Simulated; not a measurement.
**SnPt3: compression at zero temperature**

One table from this session's results is given with a row withheld; the runs are named, their logs left out.

Method: DFT PBEsol, scalar-relativistic, plane waves, PAW.

1 further run of the same task is left out (set aside as unsound or not needed).

## The starting structure

It takes space group Pm-3m (No. 221, cubic). The conventional cell has a = 4.006 Å, b = 4.006 Å, c = 4.006 Å, α = 90.00°, β = 90.00°, γ = 90.00°. Sn (site symmetry m-3m) is surrounded by 12 Pt at 2.83 Å. Pt (site symmetry 4/mmm) has 4 Sn at 2.83 Å and 8 Pt at 2.83 Å as nearest neighbours.

Structure file:

```xyz
4
Lattice="4.0064 0.0000 0.0000 0.0000 4.0064 0.0000 0.0000 0.0000 4.0064" Properties=species:S:1:pos:R:3 pbc="T T T"
Sn    0.0000    0.0000    0.0000
Pt    0.0000    2.0032    2.0032
Pt    2.0032    0.0000    2.0032
Pt    2.0032    2.0032    0.0000
```

This cell was relaxed beforehand with the same method: volume 16.08 Å³/atom, gap on the mesh none (metal).

Set-up of the first run:

The input, input.yaml:

```yaml
crystal:
  lattice:
    - [4.0440406747, 0.0, 0.0]
    - [0.0, 4.0440406747, 0.0]
    - [0.0, 0.0, 4.0440406747]
  atoms:
    - { symbol: Sn, position: [0.0, 0.0, 0.0] }
    - { symbol: Pt, position: [0.0, 0.5, 0.5] }
    - { symbol: Pt, position: [0.5, 0.0, 0.5] }
    - { symbol: Pt, position: [0.5, 0.5, 0.0] }
basis:
  ecutwfc: 420
kpoints:
  mp_grid: { grid: [10, 10, 10] }
hamiltonian:
  xc: pbesol
scf:
  occupations: { method: gaussian, width: 0.1 }
output:
  forces: true
  stress: true
  eigenvalues: true
relax:
  adjacent_minimum: "off"
  f_tol: 0.008
  max_steps: 50
  cell: { stress_tol: 0.08, p_target: -3.0 }
```

Command:

```sh
dft run input.yaml --threads 1 --pin off --max-ram 2560MiB --backend cpu --events-out ev --progress --plain --runs-dir out
```

Among the steps run: -3 GPa; Target pressure 3 GPa; Relaxing at 8 GPa; Relaxing at 15 GPa; 30 GPa; 60 GPa.

One table of the session follows, with a row left open; its other results are not shown here.

Lengths are those of the vectors of the cell that was run:

```
P (GPa)  V (Å³/atom)  a (Å)  b (Å)  c (Å)  ΔH (eV/atom)
     -3        16.29  4.024  4.024  4.024        -0.303
      0        16.08  4.006  4.006  4.006         0.000
      3        15.87  3.989  3.989  3.989         0.299
      8        15.57  3.964  3.964  3.964         0.790
     15        15.20  3.932  3.932  3.932         1.461
     30            ?      ?      ?      ?             ?
     60        13.59  3.788  3.788  3.788         5.482
```

**Question.** Estimate the row for P (GPa) = 30.

Worked estimate for «V (Å³/atom)». A straight line through the neighbours (15, 15.20) and (60, 13.59) gives 15.20 + (13.59 − 15.20) × (30 − 15) / (60 − 15) = 14.66; a parabola fitted to 3 rows on both sides gives 14.52.

The run gave: V (Å³/atom): 14.54; a (Å): 3.875; b (Å): 3.875; c (Å): 3.875; ΔH (eV/atom): 2.852. In «V (Å³/atom)» the line misses by +0.12 and the parabola by -0.02.

ΔH is E + PV over the energy at zero pressure; a, b and c are the vectors of the computed cell. 

To keep in mind: Other structures may take over in this range; these runs cannot find them.

Time and hardware: 7 timed runs behind this (inputs of 4 atoms) took 29 to 69 s of wall time each (median 38 s), on one thread of Arm Neoverse V2 or Intel Xeon at 2.5 GHz (Skylake/Cascade Lake). For example: PBEsol cell relaxation, 69 s. The hosts were shared, so the times are rough. The program was a development build.
